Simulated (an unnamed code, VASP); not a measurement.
# CaS: VASP beside the unnamed code

```xyz
2
Lattice="0.0000 2.7008 2.8430 2.7008 0.0000 2.8430 2.7008 2.7008 0.0000" Properties=species:S:1:pos:R:3 pbc="T T T"
Ca    0.0000    0.0000    0.0000
S     2.7008    2.7008    2.8430
```

Change from the starting cell: strain -0.050 along x and y, +0.000 along z, atoms carried along.

Alike in both runs: task single point; functional PBEsol; k mesh 8 × 8 × 8; occupations gaussian, width 0.05 eV; no spin polarisation.

|  | VASP | unnamed code |
| --- | --- | --- |
| version | VASP 6.6.1 | unnamed code |
| potentials or method | VASP PAW PBE potentials, release 64 (Ca_sv, S) | scalar-relativistic, plane waves, PAW |
| plane-wave cutoff (eV) | 520 | 420 |
| valence electrons in the cell | 16 | 16 |

```csv
,VASP,unnamed code,unnamed code less VASP
gap on the k mesh at the Fermi level (eV),1.90,1.91,+0.009
least direct gap on the mesh (eV),2.71,2.72,+0.007
pressure (GPa),6.1,5.8,-0.27
largest component of the traceless stress (GPa),5.29,5.21,-0.082
```

With one functional, cell and mesh, what is left measures potentials, basis and numerics.

Caveats: the PAW data sets were made with another functional, which shifts forces and pressure a little (VASP). A k mesh can miss the band edges.

Time and hardware:

|  | VASP | unnamed code |
| --- | --- | --- |
| wall time | not given | 3.1 s |
| run on | 1 core | 1 thread |
| processor | Intel Xeon Platinum 8259CL (Skylake/Cascade Lake) | Arm Neoverse N1 |
| launch command | `mpirun -np 1 vasp_std > vasp.out` | `dft run input.yaml --threads 1 --pin off --max-ram 1228MiB --backend cpu --events-out ev --progress --plain --runs-dir out` |

Each time is that of a single run on a shared host, so it is rough. A time includes anything else that the run computed. The unnamed code was a development build. These times show the scale of the cost.
